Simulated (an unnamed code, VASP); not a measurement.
# Cross-check of GaSb between VASP and the unnamed code, part 2 of 2

Aim: how closely do two programs agree when they are given the same cell, functional and k mesh? The cell is taken from a series of runs on this material, whose earlier steps may have relaxed, scaled, displaced or heated it; both programs get it as it stands.

VASP 6.6.1 and the unnamed code.

So far: Starting point; VASP: zone-centre phonons, LDA.

## 2. VASP: zone-centre phonons, LDA (continued)

Level of this step: LDA; plane waves and PAW (Ga_d, Sb) (VASP).

Numbers of over 12 decimals in the logs are rounded to 6 here.

OUTCAR, selected parts (step 2):

```text
ion  position               nearest neighbor table
   1  0.997  0.997  0.997-   2 2.56   2 2.56   2 2.56   2 2.61
   2  0.753  0.753  0.753-   1 2.56   1 2.56   1 2.56   1 2.61

  LATTYP: Found a trigonal (rhomboedric) cell.
 ALAT       =     4.2809165088
 COS(alpha) =     0.5399623512

 Subroutine GETGRP returns: Found  6 space group operations
 (whereof  6 operations were pure point group operations)

The static configuration has the point symmetry C_3v.

   k-points           NKPTS =   1728   k-points in BZ     NKDIM =   1728   number of bands    NBANDS=     15

   dimension x,y,z NGX =    32 NGY =   32 NGZ =   32
   dimension x,y,z NGXF=    64 NGYF=   64 NGZF=   64

   ENCUT  =  500.0 eV  36.75 Ry    6.06 a.u.   7.81  7.81  7.81*2*pi/ulx,y,z

   NELECT =      18.0000    total number of electrons

 k-points in reciprocal lattice and weights: Points of the shifted mesh
   0.04166667  0.04166667  0.04166667       0.001
   0.04166667  0.04166667  0.12500000       0.001
   0.04166667  0.04166667  0.20833333       0.001
   0.04166667  0.04166667  0.29166667       0.001
   0.04166667  0.04166667  0.37500000       0.001
   0.04166667  0.04166667  0.45833333       0.001
   0.04166667  0.04166667  0.54166667       0.001
   0.04166667  0.04166667  0.62500000       0.001
   0.04166667  0.04166667  0.70833333       0.001
[...]
0.95833333  0.95833333  0.87500000       0.001
   0.95833333  0.95833333  0.95833333       0.001

 average (electrostatic) potential at core
       1 -66.0383       2 -87.7389

  Total        1.3576012      1.3576012      1.3576012     -0.6400613     -0.6400613     -0.6400613
  in kB       41.7883626     41.7883626     41.7883626    -19.7017466    -19.7017466    -19.7017466
  external PRESSURE =      41.7883626 kB  Pullay stress =       0.0000000 kB

  energy-cutoff  :      500.00
  volume of cell :       52.05
      direct lattice vectors                 reciprocal lattice vectors
     0.122252843  3.025830497  3.025830497    -0.175611200  0.168791505  0.168791505
     3.025830497  0.122252843  3.025830497     0.168791505 -0.175611200  0.168791505
     3.025830497  3.025830497  0.122252843     0.168791505  0.168791505 -0.175611200

 POSITION                                       TOTAL-FORCE (eV/Angst)
 -----------------------------------------------------------------------------------
      6.15422      6.15422      6.15422        -0.002997     -0.002997     -0.002997
      4.65013      4.65013      4.65013         0.002997      0.002997      0.002997
 -----------------------------------------------------------------------------------
    total drift:                                0.000260      0.000260      0.000260

 Eigenvectors and eigenvalues of the dynamical matrix
 ----------------------------------------------------

   1 f  =    7.386013 THz    46.407690 2PiTHz  246.370883 cm-1    30.546083 meV
             X         Y         Z           dx          dy          dz
      6.154218  6.154218  6.154218     0.523729    0.072980   -0.596709
      4.650131  4.650131  4.650131    -0.396487   -0.055249    0.451737

   2 f  =    7.386013 THz    46.407690 2PiTHz  246.370883 cm-1    30.546083 meV
             X         Y         Z           dx          dy          dz
      6.154218  6.154218  6.154218     0.386645   -0.646885    0.260240
      4.650131  4.650131  4.650131    -0.292709    0.489723   -0.197014

   3 f  =    7.155747 THz    44.960884 2PiTHz  238.690023 cm-1    29.593778 meV
             X         Y         Z           dx          dy          dz
      6.154218  6.154218  6.154218     0.460256    0.460256    0.460256
      4.650131  4.650131  4.650131    -0.348565   -0.348565   -0.348565

   4 f/i=    0.001389 THz     0.008724 2PiTHz    0.046316 cm-1     0.005742 meV
             X         Y         Z           dx          dy          dz
      6.154218  6.154218  6.154218    -0.479438    0.140900    0.338538
      4.650131  4.650131  4.650131    -0.633299    0.186118    0.447181

   5 f/i=    0.001389 THz     0.008724 2PiTHz    0.046316 cm-1     0.005742 meV
             X         Y         Z           dx          dy          dz
      6.154218  6.154218  6.154218    -0.114106    0.472258   -0.358152
      4.650131  4.650131  4.650131    -0.150725    0.623816   -0.473091

   6 f/i=    0.002627 THz     0.016505 2PiTHz    0.087624 cm-1     0.010864 meV
             X         Y         Z           dx          dy          dz
      6.154218  6.154218  6.154218     0.348565    0.348565    0.348565
      4.650131  4.650131  4.650131     0.460256    0.460256    0.460256

 ELASTIC MODULI CONTR FROM IONIC RELAXATION (kBar)
 Direction    XX          YY          ZZ          XY          YZ          ZX
 --------------------------------------------------------------------------------
 XX          -9.3749     -6.9326     -6.9326     16.7590     44.6530     12.7416
 YY          -6.9326     -9.3749     -6.9326     12.7416     16.7590     44.6530
 ZZ          -6.9326     -6.9326     -9.3749     44.6530     12.7416     16.7590
 XY          16.7590     12.7416     44.6530   -326.2601     44.8271     44.8271
 YZ          44.6530     16.7590     12.7416     44.8271   -326.2601     44.8271
 ZX          12.7416     44.6530     16.7590     44.8271     44.8271   -326.2601
 --------------------------------------------------------------------------------
```

## 3. The unnamed code: zone-centre phonons, LDA

The unnamed code runs on its PAW soft_1 files.

The same cell, functional (in two slightly different forms), mesh and smearing now go to the unnamed code, which takes its cutoff from its data sets.

input.yaml reads:

```yaml
crystal:
  lattice:
    - [0.1222528433, 3.0258304974, 3.0258304974]
    - [3.0258304974, 0.1222528433, 3.0258304974]
    - [3.0258304974, 3.0258304974, 0.1222528433]
  atoms:
    - { symbol: Ga, position: [-0.0031901223, -0.0031901223, -0.0031901223] }
    - { symbol: Sb, position: [0.7531901223, 0.7531901223, 0.7531901223] }
kpoints:
  mp_grid: { grid: [12, 12, 12], shift: [0.5, 0.5, 0.5] }
hamiltonian:
  xc: lda
  pseudopotentials: { kind: paw, paw: { folder: soft_1 }, xc_functional: pbe }
scf:
  occupations: { method: gaussian, width: 0.015 }
output:
  eigenvalues: true
phonons:
  method: dfpt
```

Launch:

```console
> dft run input.yaml --threads 4 --pin off --max-ram 10240MiB --backend cpu --events-out ev --progress --plain --runs-dir out
```

Output:

```text
Engine: dft, aarch64-unknown-linux-gnu
Pseudopotentials: kind: paw
Pseudopotential: Ga, paw, valence charge 13, recommended cutoff 420 eV (normal), soft_1/Ga.paw
Pseudopotential: Sb, paw, valence charge 15, recommended cutoff 420 eV (normal), soft_1/Sb.paw
Functional definition: SPW92
  exchange = slater_x
  correlation = pw_c
Crystal: 2 atoms, lattice volume = 52.051 Å³
Basis set: ecut = 420 eV, 1007 PW (Γ), exchange–correlation on 60×60×60 points (8 copies of the dense FFT grid, shifted against one another)
Bands: 18, of which v1, the nominal top of the filled ones, is band 14 counted from 1 (13 counted from 0)
Symmetry: 6 space group operations
k-points: 468 of 1728 (irreducible under 2 space group operations, time reversal used)
Non-local potential: Ga, projectors of the file, l = 0: 2, l = 1: 2, l = 2: 3, l = 3: 1
Non-local potential: Sb, projectors of the file, l = 0: 2, l = 1: 2, l = 2: 2, l = 3: 1
PAW form: soft (Blöchl's): semilocal exchange-correlation on the pseudo side does not see the compensation charge
PAW frozen core: Ga, regenerated for the run's functional, and the local potential with it (the file was generated under x = pbe(κ = 0.804, μ = 0.219515), c = pbe(β = 0.066725))
PAW frozen core: Sb, regenerated for the run's functional, and the local potential with it (the file was generated under x = pbe(κ = 0.804, μ = 0.219515), c = pbe(β = 0.066725))
PAW one-centre angular grid: Ga, 590 points (default); XC on 64 Gauss nodes
PAW one-centre angular grid: Sb, 590 points (default); XC on 64 Gauss nodes
Initial density: superposition of atomic densities (chi_scale 0.1, normalization cell, long waves kept (reshape's long-wave potential 0.00 eV rms))
Initial wavefunctions: pseudopotential atomic-orbital guess
Functional: x = slater, c = lda
SCF iter   1: F=—  HF=-10043.185435 eV  |F-HF|=—  |Δ(HF+E_count)|=         —  Δρ=3.33e-2  dr2=4.93e-1  ethr=3.10e-3  ⟨swp⟩=6.0  Hψ=45237  notcnv=0
preconditioner: auto → none  [insulator: Δε(μ)=0.377 eV  Ē_g=15.223 eV  σ=0.015 eV  W_gap=1.00  n_scr=14 (ndim 8)  ℏωp=21.8 eV  f_vac=0.000  D(μ)=0.00/eV (n_scr^D=0)  ε∞_Penn≈3.1]
SCF iter   2: F=—  HF=-10043.059818 eV  |F-HF|=—  |Δ(HF+E_count)|=   1.26e-1  Δρ=1.47e-2  dr2=7.11e-2  ethr=1.76e-3  ⟨swp⟩=2.2  Hψ=15231  notcnv=0
SCF iter   3: F=—  HF=-10043.051530 eV  |F-HF|=—  |Δ(HF+E_count)|=   8.29e-3  Δρ=5.34e-3  dr2=1.25e-2  ethr=2.54e-4  ⟨swp⟩=3.0  Hψ=15848  notcnv=0
SCF iter   4: F=—  HF=-10043.046315 eV  |F-HF|=—  |Δ(HF+E_count)|=   5.22e-3  Δρ=9.53e-4  dr2=2.81e-4  ethr=4.47e-5  ⟨swp⟩=3.8  Hψ=18648  notcnv=0
SCF iter   5: F=—  HF=-10043.046220 eV  |F-HF|=—  |Δ(HF+E_count)|=   9.55e-5  Δρ=4.68e-4  dr2=3.68e-5  ethr=1.00e-6  ⟨swp⟩=2.0  Hψ=14516  notcnv=0
SCF iter   6: F=—  HF=-10043.046217 eV  |F-HF|=—  |Δ(HF+E_count)|=   2.49e-6  Δρ=3.54e-5  dr2=3.80e-7  ethr=1.32e-7  ⟨swp⟩=3.0  Hψ=16796  notcnv=0
SCF iter   7: F=—  HF=-10043.046218 eV  |F-HF|=—  |Δ(HF+E_count)|=   5.53e-7  Δρ=7.38e-6  dr2=2.15e-8  ethr=1.36e-9  ⟨swp⟩=2.0  Hψ=12650  notcnv=0
SCF iter   8: F=—  HF=-10043.046218 eV  |F-HF|=—  |Δ(HF+E_count)|=   7.31e-9  Δρ=1.87e-6  dr2=8.09e-10  ethr=7.69e-11  ⟨swp⟩=2.0  Hψ=14886  notcnv=0
SCF iter   9: F=—  HF=-10043.046218 eV  |F-HF|=—  |Δ(HF+E_count)|=  3.60e-10  Δρ=3.80e-7  dr2=7.85e-11  ethr=2.89e-12  ⟨swp⟩=2.0  Hψ=14901  notcnv=0
SCF iter  10: F=-10043.046218 eV  HF=-10043.046218 eV  |F-HF|=1.82e-12  |Δ(HF+E_count)|=  3.09e-11  Δρ=9.49e-8  dr2=2.01e-12  ethr=1.00e-12  ⟨swp⟩=6.0  Hψ=38392  notcnv=0
SCF 1 converged in 10 iterations: F = -10043.046218 eV  dr2 = 2.01e-12
  greatest PAW one-centre occupation: 0.996 electrons in one spin orbital (limit 2), on the Sb atom at site 1 (counted from 0), in its partial waves of l = 2
DFPT response loops at Γ: preconditioner auto → Resta (q_TF=auto, 2.460 Å⁻¹)  ε∞=14.3 (no band partly filled); β = 1.00, the filter's whole step (`scf.mixing.beta` (0.50) is not read by the response loops at its default; to damp them type it under 1.00, their step now; it binds the ground state too); Broyden in place of MSR1
SCF converged after 10 iterations
Free energy (F): -10043.046218 eV
Harris-Foulkes:  -10043.046218 eV  (|F-HF|=1.82e-12)
Internal energy: -10043.046218 eV  (E = F + TS)
E sigma→0 (E₀):  -10043.046218 eV
Fermi energy:    9.137352 eV
--- Per-component energies (eV) ---
  E_band       = -236.895737
  E_kinetic    = 279.609172
  E_local      = -3258.254421  (includes V_loc(G=0)·N_el)
  E_nonlocal   = 303.627555
  E_hartree    = 1679.456552
  E_xc         = -162.375731
  E_vxc        = -148.725686  (∫ρ·V_xc dr)
  E_paw        = -6312.119460  (= ΣΔE_a)
  E_vpaw       = -772.065385  (= ΣTr[D̂ρ^β])
  E_aug_tail   = -0.000091  (compensation charges beyond the density's cutoff)
  E_ewald      = -2575.277086
  E_core_change = 2.287292  (= ΣΔE_core)
  E_smearing   = -0.000000  (= −TS)
  E_closure    = 0.000000  (closes the sum)
  Σ components = -10043.046218   (vs F -10043.046218, Δ=0.00e0)
--- Band table (eV; the first three rows and the last of 468) ---
  k-point 0: bands = [... 10 lower, -3.4047, 7.8596, 8.9909, 8.9909, 9.6154, 11.4379, 11.7974, 11.7974]
  k-point 1: bands = [... 10 lower, -3.2979, 7.1113, 8.2046, 8.8997, 10.1605, 11.7987, 11.9039, 12.2255]
  k-point 2: bands = [... 10 lower, -3.0308, 5.8314, 7.5961, 8.5686, 10.0983, 12.2514, 12.2693, 13.2975]
  k-point 467: bands = [... 10 lower, -1.4561, 1.9707, 7.0562, 7.5363, 9.2841, 12.3624, 12.6260, 15.0695]
--- Phonons (Γ-DFPT): 2 representative perturbations + reference, on 468 of 1728 k-points (Σ response iterations 6) ---
  k mesh reduced under 2 symmetry operations, with k and −k counted as one. Each operation leaves every solved perturbation unchanged. A smaller set is not used because it would not reduce the number of displacements times k-points to solve
  ASR residual: 7.636e-5 → 0.000e0 eV/Å²; symmetrization residual: 4.531e-6 eV/Å²
  ASR residual per site (eV/Å²): 7.64e-5 1.71e-5
  Γ frequencies (cm⁻¹): 0.00 0.00 0.00 236.74 244.69 244.69
  non-analytic LO–TO correction: not included (Born effective charges unavailable; polar crystals: no LO–TO splitting at Γ)
```

It took 39 s on 4 threads of Arm Neoverse V1, shared host; peak memory 1.4 GiB.

## 4. Side by side

Known differences besides the potentials themselves: the data sets hold 28 valence electrons in the unnamed code (on its PAW soft_1 files) and 18 in VASP; the cutoff is 420 eV in the unnamed code and 500 eV in VASP; VASP's log shows a relativistic correction to its local exchange, the unnamed code's none. Total energies have different zeros and are not compared.

Compared:

```
                  quantity  unnamed  VASP  difference
     optical mode 1 (cm⁻¹)   236.7  238.7     -0.82 %
optical mode 2 to 3 (cm⁻¹)   244.7  246.4     -0.68 %
```

Modes are paired by rising frequency, not by their patterns, so a pair may set unlike modes beside each other; they are those without the splitting of longitudinal modes.

## 5. What came out

| Quantity | Value |
| --- | --- |
| r.m.s. difference of the optical zone-centre modes, each program's sorted by frequency (zone-centre phonons, LDA) | 1.8 cm⁻¹ |
| difference in optical mode 1 (zone-centre phonons, LDA) | -0.8 % |

In words: The r.m.s. difference of the optical zone-centre modes, each program's sorted by frequency is 1.8 cm⁻¹ (zone-centre phonons, LDA). The data sets hold unlike numbers of valence electrons (28 in the unnamed code and 18 in VASP), so part of the differences may come from the potentials. Among the rows given in per cent, the largest difference of the zone-centre phonons, LDA pair is in optical mode 1, -0.8 %. How closely two codes agree says nothing of how well the functional describes the real material.

[Lines on the potential files, build, host, timing and source positions are cut from VASP's logs without a mark.]

[Logs are printed without paths, hosts, clocks, repeated set-up lines and the standing remarks that a program may print on its own settings, such as how far it seeks lower states.]

[Hosts, paths, dates, database ids (printed as entryN), source tags and the programs' standing remarks are cut or masked in the printed files.]

[VASP runs that did not converge can be left out without a line of their own.]
